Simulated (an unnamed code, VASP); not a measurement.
**One calculation of MgH2O2, two programs**

INCAR

```
SYSTEM = MgH2O2
PREC = Accurate ; ENCUT = 520
EDIFF = 1E-8 ; ISMEAR = -1
SIGMA = 0.02 ; LREAL = Auto
LASPH = .True. ; NELM = 60
ALGO = Normal ; ISIF = 2
LWAVE = .False. ; LCHARG = .False.
GGA = PE ; LEFG = .True.
NBANDS = 37
```

KPOINTS

```
Automatic mesh
0
Gamma
  5 5 6
  0 0 0
```

File POSCAR:

```
MgH2O2
1.0
    5.3498000000      0.0000000000      0.0000000000
   -2.6749000000      4.6330627052      0.0000000000
    0.0000000000      0.0000000000      4.4014000000
Mg H O
3 6 6
Direct
    0.0000000000      0.0000000000      0.0000000000
    0.3333333333      0.6666666667      0.0157000000
    0.6666666667      0.3333333333      0.9843000000
    0.3000000000      0.3628000000      0.4525000000
    0.6372000000      0.9372000000      0.4525000000
    0.0628000000      0.7000000000      0.4525000000
    0.7000000000      0.6372000000      0.5475000000
    0.3628000000      0.0628000000      0.5475000000
    0.9372000000      0.3000000000      0.5475000000
    0.3317000000      0.3362000000      0.2396000000
    0.6638000000      0.9955000000      0.2396000000
    0.0045000000      0.6683000000      0.2396000000
    0.6683000000      0.6638000000      0.7604000000
    0.3362000000      0.0045000000      0.7604000000
    0.9955000000      0.3317000000      0.7604000000
```

Input for the unnamed code:

```yaml
crystal:
  lattice:
    - [5.3498, 0.0, 0.0]
    - [-2.6749, 4.6330627052, 0.0]
    - [0.0, 0.0, 4.4014]
  atoms:
    - { symbol: Mg, position: [0.0, 0.0, 0.0] }
    - { symbol: Mg, position: [0.3333333333, 0.6666666667, 0.0157] }
    - { symbol: Mg, position: [0.6666666667, 0.3333333333, 0.9843] }
    - { symbol: H, position: [0.3, 0.3628, 0.4525] }
    - { symbol: H, position: [0.6372, 0.9372, 0.4525] }
    - { symbol: H, position: [0.0628, 0.7, 0.4525] }
    - { symbol: H, position: [0.7, 0.6372, 0.5475] }
    - { symbol: H, position: [0.3628, 0.0628, 0.5475] }
    - { symbol: H, position: [0.9372, 0.3, 0.5475] }
    - { symbol: O, position: [0.3317, 0.3362, 0.2396] }
    - { symbol: O, position: [0.6638, 0.9955, 0.2396] }
    - { symbol: O, position: [0.0045, 0.6683, 0.2396] }
    - { symbol: O, position: [0.6683, 0.6638, 0.7604] }
    - { symbol: O, position: [0.3362, 0.0045, 0.7604] }
    - { symbol: O, position: [0.9955, 0.3317, 0.7604] }
kpoints:
  mp_grid: { grid: [5, 5, 6] }
scf:
  occupations: { method: fermi_dirac, width: 0.02 }
hamiltonian:
  xc: pbe
  pseudopotentials: { kind: paw }
output:
  forces: true
  stress: true
  populations: true
  efg:
    quadrupole_moments_barn: { Mg: 0.1994, H: 0.00285783, O: -0.02558 }
    contact_densities: true
```

Measurements of this composition are mostly on another form, of space group No. 164.

Alike in both runs: task electric field gradients; functional PBE; k mesh 5 × 5 × 6; occupations fermi-dirac, width 0.02 eV; no spin polarisation.

|  | VASP | unnamed code |
| --- | --- | --- |
| version | VASP 6.6.1 | unnamed code |
| potentials or method | VASP PAW PBE potentials, release 64 (Mg, H, O) | plane-wave PAW, scalar-relativistic |
| plane-wave cutoff (eV) | 520 | 420 |
| valence electrons in the cell | 48 | 72 |

|  | VASP | unnamed code | unnamed code less VASP |
| --- | --- | --- | --- |
| gap on the k mesh at the Fermi level (eV) | 5.04 | 5.06 | +0.020 |
| pressure (GPa) | 8.0 | 8.3 | +0.36 |
| largest component of the traceless stress (GPa) | 0.16 | 0.92 | +0.757 |
| rms of the force components (eV/Å) | 0.244 | 0.242 | -0.0027 |
| Vzz of the field gradient on the site that differs most (V/Å²) | 116.5 | 118.4 | +1.86 |

Atom by atom the forces differ by 0.060 eV/Å (rms over components). With one functional, cell and mesh, what is left measures potentials, basis and numerics. The two sets of potentials don't hold the same shells in valence.

Caveats: an odd mesh through Γ misses points on the zone boundary, where band edges often lie; forces of over 1 eV/Å show positions far from the minimum, so gaps and moduli don't describe the material at rest. As with any semilocal functional, this PBE gap is likely too small.

Time and hardware:

- unnamed code: 6.7 s of wall time on 1 thread of an Intel Xeon 6975P-C (Granite Rapids), started by `dft run input.yaml --threads 1 --pin off --max-ram 2560MiB --backend cpu --events-out ev --progress --plain --runs-dir out`.

Each run was timed once on a shared host, so it is rough. A time includes anything else that the run computed. The unnamed code was a development build.
